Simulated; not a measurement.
# Deforming AlP

```xyz
2
Lattice="0.0000 2.7255 2.7255 2.7255 0.0000 2.7255 2.7255 2.7255 0.0000" Properties=species:S:1:pos:R:3 pbc="T T T"
Al    0.0000    0.0000    0.0000
P     4.0882    4.0882    4.0882
```

Atoms are numbered in the order listed.

The cell is COD entry 9008831, as deposited and not checked against the literature; nothing was relaxed. It is an old determination, and later ones may differ.

The calculation used DFT, PBE, all-electron PAW with datasets made for the crystal, scalar-relativistic.

Sampling and basis: a Γ-centred 12×12×12 k mesh, Fermi–Dirac smearing of 0.03 eV, cutoff 180 eV (chosen by the program for this cell), no spin polarisation.

The unchanged cell is at 2.68 GPa, so energy changes include a term −P ΔV where the volume moves.

Semilocal functionals give too small gaps.

x, y and z are the Cartesian axes of the cell as listed; fractional coordinates follow a strain, and an engineering shear is twice the off-diagonal strain component.

Vzz stands for the principal value of largest size of the field-gradient tensor, whatever its axis.

Problem. One change gave: energy change +2 meV/atom; stress change (xx, yy, zz, yz, xz, xy) 0.03, 0.03, 0.03, 0.94, 0.94, 0.94 GPa, compression positive; change of the force on P2 (-0.094, -0.094, -0.094) eV/Å; Vzz in 10²¹ V/m²: Al1 0 → -0.30 (η = 0.00), P2 0 → -0.43 (η = 0.00); gap on the k mesh 1.57 → 1.53 eV. Which change was it?
A. equal xy, yz and zx engineering shear strains of -1 %
B. x and y strained by +3 %, z held
C. atom 2 (P) moved by (0.0566, 0.0566, 0.0000) Å

Solution. A. For x and y strained by +3 %, z held: energy change +2 meV/atom; stress change (xx, yy, zz, yz, xz, xy) -5.53, -5.53, -3.71, 0.00, 0.00, 0.00 GPa, compression positive; Vzz in 10²¹ V/m²: Al1 0 → 0.26 (η = 0.00), P2 0 → -0.33 (η = 0.00); gap on the k mesh 1.57 → 1.50 eV. For atom 2 (P) moved by (0.0566, 0.0566, 0.0000) Å: energy change +17 meV/atom; stress change (xx, yy, zz, yz, xz, xy) 0.17, 0.17, 0.35, 2.01, 2.01, 0.27 GPa, compression positive; change of the force on P2 (-0.589, -0.589, -0.103) eV/Å; Vzz in 10²¹ V/m²: Al1 0 → -1.02 (η = 0.92), P2 0 → -0.12 (η = 0.15); gap on the k mesh 1.57 → 1.34 eV.

Problem. What force constant does this one finite step give for P2 along its displacement (all its periodic images move with it)?

Solution. k = −ΔF·u/|u|² = 10.42 eV/Å², so the force pulls the atom back.

Time and hardware: 4 timed runs behind this (inputs of 2 atoms) took 8.5 to 24 s of wall time each, on one thread of Arm Neoverse V2 (where recorded). Launch command of the longest: `dft run input.yaml --threads 1 --pin off --max-ram 2048MiB --backend cpu --events-out ev --progress --plain --runs-dir out`. Some hosts were shared, and the program was a development build.
